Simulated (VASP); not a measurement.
A calculation with VASP 6.6.1 of TiPt (native input, structure from a POSCAR):

File INCAR:

```
SYSTEM = TiPt
  PREC = Accurate
  ENCUT = 520
  EDIFF = 1E-6
  ISMEAR = 0
  SIGMA = 0.05
  LREAL = .False.
  LASPH = .True.
  NELM = 80
  ALGO = Normal
  ISIF = 2
  LWAVE = .False.
  LCHARG = .False.
  GGA = PE
  NBANDS = 17
```

Contents of KPOINTS:

```
regular mesh
0
Gamma
  8 8 8
  0 0 0
```

POSCAR

```
TiPt
1.0
    3.1920000000      0.0000000000      0.0000000000
    0.0000000000      3.1920000000      0.0000000000
    0.0000000000      0.0000000000      3.1920000000
Pt Ti
1 1
Cartesian
    0.0000000000      0.0000000000      0.0000000000
    1.5960000000      1.5960000000      1.5960000000
```

Potentials or basis: VASP PAW PBE potentials, release 64 (Pt, Ti_pv).

Launch:

```bash
$ cat potpaw_PBE.64/Pt/POTCAR potpaw_PBE.64/Ti_pv/POTCAR > POTCAR
$ mpirun -np 1 vasp_std > vasp.out
```

Task: Write the same calculation in another form: ASE script, structure from a P1 CIF.

Result: As run:

The input run.py:

```python
from ase.calculators.vasp import Vasp
from ase.dft.bandgap import bandgap
from ase.io import read

atoms = read('TiPt.cif')
calc = Vasp(
    directory='calc',
    xc='pbe',
    pp='PBE',
    setups='materialsproject',
    prec='Accurate',
    encut=520,
    ediff=1e-06,
    ismear=0,
    sigma=0.05,
    lreal=False,
    lasph=True,
    nelm=60,
    algo='Normal',
    isif=2,
    lwave=False,
    lcharg=False,
    kpts=[8, 8, 8],
    gamma=True,
)
atoms.calc = calc

print('energy (eV):', atoms.get_potential_energy())
print('free energy (eV):', atoms.get_potential_energy(force_consistent=True))
print('forces (eV/A):')
print(atoms.get_forces())
print('stress (eV/A^3, Voigt):', atoms.get_stress())
print('Fermi level (eV):', calc.get_fermi_level())
gap, top, bottom = bandgap(calc)
print('band gap (eV):', gap, 'from (spin, k, band)', top, 'to', bottom)
```

TiPt.cif

```cif
data_TiPt
_cell_length_a 3.19200000
_cell_length_b 3.19200000
_cell_length_c 3.19200000
_cell_angle_alpha 90.00000000
_cell_angle_beta 90.00000000
_cell_angle_gamma 90.00000000
_space_group_name_H-M_alt 'P1'
_space_group_name_Hall 'P 1'
_space_group_IT_number 1
loop_
_space_group_symop_operation_xyz
'x,y,z'
loop_
_atom_site_label
_atom_site_type_symbol
_atom_site_symmetry_multiplicity
_atom_site_Wyckoff_symbol
_atom_site_fract_x
_atom_site_fract_y
_atom_site_fract_z
_atom_site_occupancy
Pt1 Pt 1 a 0.0000000000 0.0000000000 0.0000000000 1
Ti1 Ti 1 a 0.5000000000 0.5000000000 0.5000000000 1
```

Potentials or basis: VASP PAW PBE potentials, release 64 (Pt, Ti_pv).

Launch:

```console
$ python run.py
```

Both were run:

|  | native input, structure from a POSCAR | ASE script, structure from a P1 CIF |
| --- | --- | --- |
| Pressure | -2.2 GPa | -2.2 GPa |
| Band gap on the k mesh | none (metal or under the smearing width) | none (metal or under the smearing width) |

Keys that steer only the numerical path or the files written may differ.

Cost: of two timed runs behind this (PBE single point; inputs of 2 atoms), the shorter took 11 s of wall time and the longer 15 s, on one MPI rank of Intel Xeon Platinum 8488C (Sapphire Rapids). The hosts were shared, so the times are rough.
